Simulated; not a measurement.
**How far is PAW off for ZrAl₃?**

```
CELL_PARAMETERS angstrom
4.08196 0.00000 0.00000
0.00000 4.08196 0.00000
0.00000 0.00000 4.08196
ATOMIC_POSITIONS crystal
Zr 0.00000 0.00000 0.00000
Al 0.00000 0.50000 0.50000
Al 0.50000 0.00000 0.50000
Al 0.50000 0.50000 0.00000
```

Atoms are numbered in the order listed.

Structure from Materials Project entry mp-569775 (possibly hypothetical), not relaxed further.

Spin polarisation is left out, and whether a magnetic state lies lower isn't shown here.

All numbers are computed: DFT, PBEsol, PAW with the program's default frozen-core files, scalar-relativistic; DFT, PBEsol, all-electron PAW with datasets made for the crystal, scalar-relativistic; DFT, PBEsol, all-electron LAPW, scalar-relativistic.

For PAW: a Γ-centred 10×10×10 k mesh, Fermi–Dirac smearing of 0.08 eV, cutoff 420 eV, no spin polarisation; the PAW files were made with PBE, and the program remakes their frozen cores for this functional. The crystal-made all-electron datasets (AE datasets) take a cutoff of 240 eV at this cell. LAPW targets a basis error of 1 meV/atom. The runs share mesh, smearing and spin set-up. Plane-wave (PAW) pressures include the program's estimate of the Pulay term.

Stress and pressure are positive in compression.

No spin–orbit coupling: at heavy atoms the gradients can be off by tens of per cent for that reason.

In a metal, gradients converge slowly with the k mesh: the values move by tens of per cent from one mesh to another, at times in sign, so only the comparison on one mesh counts.

Levels count from the Fermi level.

```json
{"quantity": "pressure (GPa)", "PAW": "-0.81", "AE datasets": "-0.82", "LAPW": "-0.82"}
{"quantity": "highest filled level at M (eV)", "PAW": "-1.628", "AE datasets": "-1.630", "LAPW": "-1.630"}
{"quantity": "lowest empty level at M (eV)", "PAW": "0.744", "AE datasets": "0.744", "LAPW": "0.744"}
{"quantity": "highest filled level at Γ (eV)", "PAW": "-1.972", "AE datasets": "-1.978", "LAPW": "-1.978"}
{"quantity": "lowest empty level at Γ (eV)", "PAW": "0.286", "AE datasets": "0.289", "LAPW": "0.289"}
{"quantity": "highest filled level at X (eV)", "PAW": "-2.626", "AE datasets": "-2.630", "LAPW": "-2.630"}
{"quantity": "lowest empty level at X (eV)", "PAW": "0.400", "AE datasets": "0.394", "LAPW": "0.394"}
{"quantity": "field gradient Vzz at Al2 (10²¹ V/m²)", "PAW": "2.14", "AE datasets": "2.15", "LAPW": "–"}
```

PAW's pressure differs from the LAPW value by about 0.01 GPa or less.

Cost: 3 timed runs behind this (inputs of 4 atoms) needed 17 to 29 s of wall time each, on one thread (processor not recorded). The program was a development build.
